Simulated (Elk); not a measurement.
# Os (P6_3/mmc) in Elk: tuning threads

Aim: find the choice of threads that runs Os fastest, at PBE. This setting moves, with any that are tied to it; all else stays.

All numbers are computed with Elk 11.2.3 (patched build); they aren't measurements. Logs are shortened: lines on timing, memory, paths and dates and some standing lists are left out, and cuts for length are marked.

## 1. Starting point

Symmetry: P6_3/mmc, No. 194, hexagonal system. Conventional cell: a = 2.734 Å, b = 2.734 Å, c = 4.320 Å, α = 90.00°, β = 90.00°, γ = 120.00°. Os (site symmetry -6m2) has 12 Os at 2.68 to 2.73 Å as nearest neighbours.

## 2. With threads 56

Contents of elk.in:

```
tasks
  0

xctype
  20

rgkmax
  8.0

gmaxvr
  14.0

lmaxapw
  9

lmaxo
  8

nrmtscf
  1.5

nempty
  8

epspot
  1e-06

epsengy
  1e-05

maxscl
  120

stype
  3

swidth
  0.001837466

tforce
  .true.

sppath
  './'

avec
  5.16670019734 0.00000000000 0.00000000000
  -2.58335009867 4.47449362466 0.00000000000
  0.00000000000 0.00000000000 8.16304994055

atoms
  1
  'Os.in'
  2
  0.6666666667 0.3333333333 0.7500000000   0.000 0.000 0.000
  0.3333333333 0.6666666667 0.2500000000   0.000 0.000 0.000

ngridk
  11 11 6
```

Contents of Os.in:

```
 'Os'                                       : spsymb
 'osmium'                                   : spname
  -76.0000                                  : spzn
   346768.0767                              : spmass
  0.229416E-06    2.4200    40.9981    700    : rminsp, rmt, rmaxsp, nrmt
  22                                        : nstsp
   1   0   1   2.00000  T                   : nsp, lsp, ksp, occsp, spcore
   2   0   1   2.00000  T
   2   1   1   2.00000  T
   2   1   2   4.00000  T
   3   0   1   2.00000  T
   3   1   1   2.00000  T
   3   1   2   4.00000  T
   3   2   2   4.00000  T
   3   2   3   6.00000  T
   4   0   1   2.00000  T
   4   1   1   2.00000  T
   4   1   2   4.00000  T
   4   2   2   4.00000  T
   4   2   3   6.00000  T
   4   3   3   6.00000  F
   4   3   4   8.00000  F
   5   0   1   2.00000  F
   5   1   1   2.00000  F
   5   1   2   4.00000  F
   5   2   2   4.00000  F
   5   2   3   2.00000  F
   6   0   1   2.00000  F
   1                                        : apword
    0.1500   0  F                           : apwe0, apwdm, apwve
   0                                        : nlx
   8                                        : nlorb
   0   2                                    : lorbl, lorbord
    0.1500   0  F                           : lorbe0, lorbdm, lorbve
    0.1500   1  F
   1   2                                    : lorbl, lorbord
    0.1500   0  F                           : lorbe0, lorbdm, lorbve
    0.1500   1  F
   2   2                                    : lorbl, lorbord
    0.1500   0  F                           : lorbe0, lorbdm, lorbve
    0.1500   1  F
   3   2                                    : lorbl, lorbord
    0.1500   0  F                           : lorbe0, lorbdm, lorbve
    0.1500   1  F
   3   2                                    : lorbl, lorbord
    0.1500   0  F                           : lorbe0, lorbdm, lorbve
   -1.8559   0  T
   0   2                                    : lorbl, lorbord
    0.1500   0  F                           : lorbe0, lorbdm, lorbve
   -3.3540   0  T
   1   2                                    : lorbl, lorbord
    0.1500   0  F                           : lorbe0, lorbdm, lorbve
   -1.7397   0  T
   2   2                                    : lorbl, lorbord
    0.1500   0  F                           : lorbe0, lorbdm, lorbve
   -0.2159   0  T
```

Potentials or basis: APW+lo.

Launch:

```sh
$ OMP_NUM_THREADS=56 elk
```

Wall time 9.4 s (56 threads of Arm Neoverse N1, host not shared); peak memory 1 GiB.

Results (log left out):

| Quantity | Value |
| --- | --- |
| Free energy | -940532.7561 eV |
| Band gap on the k mesh | none (metal or under the smearing width) |
| Density of states at the Fermi level | 1.51 states/eV per cell |

## 3. With threads 32

elk.in is that of step 2.

Os.in is that of step 2.

Potentials or basis: APW+lo.

Launch:

```sh
$ OMP_NUM_THREADS=32 elk
```

Run time: 9 s. Hardware: 32 threads of Arm Neoverse N1, host not shared; peak memory 0.63 GiB.

The run converged. Its results:

```yaml
Free_energy: -940532.7561 eV
Band_gap_on_the_k_mesh: none (metal or under the smearing width)
Density_of_states_at_the_Fermi_level: 1.51 states/eV per cell
```

## 4. With threads 16

elk.in is that of step 3.

Os.in is that of step 3.

Launch:

```sh
$ OMP_NUM_THREADS=16 elk
```

Wall time 12 s (16 threads of Arm Neoverse N1, host not shared); peak memory 0.36 GiB.

It converged, with:

| Quantity | Value |
| --- | --- |
| Free energy | -940532.7561 eV |
| Band gap on the k mesh | none (metal or under the smearing width) |
| Density of states at the Fermi level | 1.51 states/eV per cell |

## 5. With threads 8

elk.in is that of step 4.

Os.in is that of step 4.

Launch:

```sh
$ OMP_NUM_THREADS=8 elk
```

Wall time 20 s (8 threads of Arm Neoverse N1, host not shared); peak memory 0.22 GiB.

Results (log left out):

| Item | Value |
| --- | --- |
| Free energy | -940532.7561 eV |
| Band gap on the k mesh | none (metal or under the smearing width) |
| Density of states at the Fermi level | 1.51 states/eV per cell |

## 6. With threads 4

elk.in is that of step 5.

Os.in is that of step 5.

Potentials or basis: APW+lo.

Launch:

```sh
$ OMP_NUM_THREADS=4 elk
```

Run time: 36 s. Hardware: 4 threads of Arm Neoverse N1, host not shared; peak memory 0.14 GiB.

Results (log left out):

- Free energy: -940532.7561 eV
- Band gap on the k mesh: none (metal or under the smearing width)
- Density of states at the Fermi level: 1.51 states/eV per cell

## 7. With threads 2

elk.in is that of step 6.

Os.in is that of step 6.

Launch:

```sh
$ OMP_NUM_THREADS=2 elk
```

Wall time 69 s (2 threads of Arm Neoverse N1, host not shared); peak memory 0.11 GiB.

The run converged. Its results:

| Item | Value |
| --- | --- |
| Free energy | -940532.7561 eV |
| Band gap on the k mesh | none (metal or under the smearing width) |
| Density of states at the Fermi level | 1.51 states/eV per cell |

## 8. With threads 1

elk.in is that of step 7.

Os.in is that of step 7.

Potentials or basis: APW+lo.

Launch:

```sh
$ OMP_NUM_THREADS=1 elk
```

INFO.OUT:

```text
┌─────────────────────────┐
│ Elk code version 11.2.3 │
└─────────────────────────┘

All units are atomic (Hartree, Bohr, etc.)

┌─────────────────────────────────────────────────┐
│ Ground-state run starting from atomic densities │
└─────────────────────────────────────────────────┘

Lattice vectors :
   5.166700197       0.000000000       0.000000000
  -2.583350099       4.474493625       0.000000000
   0.000000000       0.000000000       8.163049941

Reciprocal lattice vectors :
   1.216092490      0.7021113264      -0.000000000
   0.000000000       1.404222653       0.000000000
   0.000000000      -0.000000000      0.7697105068

Unit cell volume      :    188.7163851
Brillouin zone volume :    1.314407402

Muffin-tin inner radius fraction :   0.1000000000E-01

Nuclei treated as point charges

Species : 1 (Os)
 parameters loaded from : Os.in
 name : osmium
 nuclear charge    :   -76.00000000
 electronic charge :    76.00000000
 atomic mass :    346768.0767
 muffin-tin radius :    2.420000000
 number of radial points in muffin-tin :   1049
 inner part over the whole radius :   0.9864905433E-02
 number on inner part of muffin-tin    :    757
 approximate nuclear radius :   0.1019601503E-03
 number of mesh points to nuclear radius :    412
 atomic positions (lattice), magnetic fields (Cartesian) :
  1 :   0.16666667  0.33333333  0.25000000    0.00000000  0.00000000  0.00000000
[... 154 lines left out ...]
Absolute change in total energy (target)   :   0.3933574067     (  0.1000000000E-04)

[... 13 loops left out; their totals and residuals stand in TOTENERGY.OUT and RMSDVS.OUT ...]

┌──────────────────┐
│ Loop number : 16 │
└──────────────────┘

Energies :
 Fermi                       :     0.59516043784829
 sum of occupied eigenvalues :     -21169.066093880
 electron kinetic            :      39237.645355261
 core electron kinetic       :      37738.492223966
 Coulomb                     :     -73119.213859952
 Coulomb potential           :     -59513.787941660
 nuclear-nuclear             :     -3663.6949228438
 electron-nuclear            :     -79489.528554469
 Madelung                    :     -43362.319889122
 xc potential                :     -892.92350748046
 exchange                    :     -673.02402998935
 correlation                 :     -9.3482549120796
 electron entropic           :    -0.48264885951366E-03
 total energy                :     -34563.941272241
[... 9 lines left out ...]
Charges :
 core                        :    92.00000000
 valence                     :    60.00000000
 interstitial                :    3.702973445
 muffin-tins (core leakage)
  species : 1 (Os)
   atom 1                    :    74.14851328     ( -0.5093361679E-06)
   atom 2                    :    74.14851328     ( -0.5093361679E-06)
 total in muffin-tins        :    148.2970266
 total calculated charge     :    151.9993083
 total charge                :    152.0000000
 error                       :   0.6917339323E-03

RMS change in Kohn-Sham potential (target) :   0.1177352214E-07 (  0.1000000000E-05)
Absolute change in total energy (target)   :   0.7068578270E-05 (  0.1000000000E-04)

Convergence targets achieved

┌──────────────────┐
│ Loop number : 17 │
└──────────────────┘

Energies :
 Fermi                       :     0.59516043693476
 sum of occupied eigenvalues :     -21169.066093986
 electron kinetic            :      39237.645355197
 core electron kinetic       :      37738.492223663
 Coulomb                     :     -73119.213859967
 Coulomb potential           :     -59513.787941735
 nuclear-nuclear             :     -3663.6949228438
 electron-nuclear            :     -79489.528554492
 Madelung                    :     -43362.319889100
 xc potential                :     -892.92350744845
 exchange                    :     -673.02402998809
 correlation                 :     -9.3482549108151
 electron entropic           :    -0.48264886420842E-03
 total energy                :     -34563.941272318
[... 9 lines left out ...]
Charges :
 core                        :    92.00000000
 valence                     :    60.00000000
 interstitial                :    3.702973415
 muffin-tins (core leakage)
  species : 1 (Os)
   atom 1                    :    74.14851329     ( -0.5093365516E-06)
   atom 2                    :    74.14851329     ( -0.5093365516E-06)
 total in muffin-tins        :    148.2970266
 total calculated charge     :    151.9993083
 total charge                :    152.0000000
 error                       :   0.6917339392E-03

┌──────────────────────────────┐
│ Self-consistent loop stopped │
└──────────────────────────────┘

Wrote STATE.OUT

Warning : forces can be off the total's slope at a low rgkmax or by a GGA

Forces :
 species :    1 (Os)
  atom :    1
   Hellmann-Feynman          :     0.00000000   -0.00000000    0.00000000
   IBS                       :    -0.00000000    0.00000000   -0.00000000
   total force               :     0.00000000    0.00000000    0.00000000
   total magnitude           :     0.00000000
  atom :    2
   Hellmann-Feynman          :     0.00000000   -0.00000000   -0.00000000
   IBS                       :    -0.00000000    0.00000000    0.00000000
   total force               :    -0.00000000    0.00000000   -0.00000000
   total magnitude           :     0.00000000
```

stdout:

```text
┌─────────────────────────────────┐
│ Elk code version 11.2.3 started │
└─────────────────────────────────┘

Info(readinput): the functional depends on the density's gradient
 twice the muffin-tin radial points are taken where nrmtscf is not given

┌──────────────────┐
│ Current task : 0 │
└──────────────────┘

Info(findsymcrys): atomic basis shift (lattice) :
  0.5000000000       0.000000000      0.5000000000
See GEOMETRY.OUT for new atomic positions

┌──────────────────┐
│ Elk code stopped │
└──────────────────┘
```

EQATOMS.OUT:

```text
Species :    1 (Os)
 atom    1 is equivalent to atom(s)
   1   2
 atom    2 is equivalent to atom(s)
   1   2
```

It took 2.2 min on 1 thread of Arm Neoverse N1, host not shared; peak memory 0.09 GiB.

What came out:

```
Free energy                          : -940532.7561 eV
Band gap on the k mesh               : none (metal or under the smearing width)
Density of states at the Fermi level : 1.51 states/eV per cell
```

## 9. Result

| threads | energy less the last converged row (meV/atom) | SCF cycles | wall time (s) | peak memory (GiB) |
| --- | --- | --- | --- | --- |
| 56 | 0.00 | 17 | 9.4 | 1 |
| 32 | 0.00 | 17 | 9 | 0.63 |
| 16 | 0.00 | 17 | 12 | 0.36 |
| 8 | 0.00 | 17 | 20 | 0.22 |
| 4 | 0.00 | 17 | 36 | 0.14 |
| 2 | 0.00 | 17 | 69 | 0.11 |
| 1 | 0.00 | 17 | 130 | 0.09 |

Fastest here: 32 (9 s), level within noise with 56; slowest of those that converged: 1 (130 s). These are single runs, one after another on one machine, so differences under about a fifth mean little.

Caveats: with lmaxo under 10 this program's forces and energies of distorted or low-symmetry cells aren't converged.
